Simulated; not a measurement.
TaS2 under changes of volume

One of the cells (20.351 Å³/atom); the others are scaled copies at fixed shape and fractional positions:

```xyz
3
Lattice="1.6688 0.9635 6.3284 -1.6688 0.9635 6.3284 0.0000 -1.9270 6.3284" Properties=species:S:1:pos:R:3 pbc="T T T"
Ta    0.0000    0.0000    3.1658
S     0.0000    0.0000    7.9443
S     0.0000    0.0000   11.0457
```

Measurements of this composition are mostly on another form, of space group No. 194.

* Program: an electronic-structure code
* Functional: PBEsol
* Potentials or basis: built-in PAW
* Cutoff: 420 eV (not typed: the program's choice for these potentials)
* k mesh: 9 × 9 × 9
* Occupations: fermi-dirac, width 0.05 eV
* Spin: no spin polarisation

| volume (Å³/atom) | energy over the lowest point (meV/atom) | pressure (GPa) | largest force (eV/Å) |
| --- | --- | --- | --- |
| 19.130 | ? | ? | ? |
| 19.537 | 2.94 | 2.6 | 0.571 |
| 19.944 | 0.00 | -0.2 | 0.230 |
| 20.351 | 3.86 | -2.7 | 0.090 |
| 20.758 | 13.84 | -5.0 | 0.380 |
| 21.165 | 29.31 | -7.1 | 0.650 |
| 21.572 | 49.72 | -8.9 | 0.900 |

Task: What does the run at 19.130 Å³/atom give?

Result: Energy over the lowest point 13.44 meV/atom; pressure 5.8 GPa; largest force 0.938 eV/Å.

Worked out: A Birch-Murnaghan fit of order 3 (a polynomial in V^(-2/3)) to the other rows has its minimum at 19.91 Å³/atom with B0 = V·E''(V) = 132 GPa and B' = 4.2 at fixed shape and positions, which overstates the stiffness. It gives 13.46 meV/atom at 19.130 Å³/atom, against the run's 13.44, and -dE/dV = 5.7 GPa, against 5.8.

Energies are extrapolated to zero smearing.

Caveats: the PAW data sets come from PBE, with cores solved anew for the run's functional, which leaves a small shift of forces and pressure.

Time and hardware: 7 timed runs behind this (PBEsol single point; inputs of 3 atoms) took 4.7 to 6.7 s of wall time each (median 6 s), on 2 threads of Intel Xeon at 2.7 GHz. Launch command: `dft run input.yaml --threads 2 --pin off --max-ram 5632MiB --backend cpu --events-out ev --progress --plain --runs-dir out`. The hosts were shared, so the times are rough. The program was a development build.
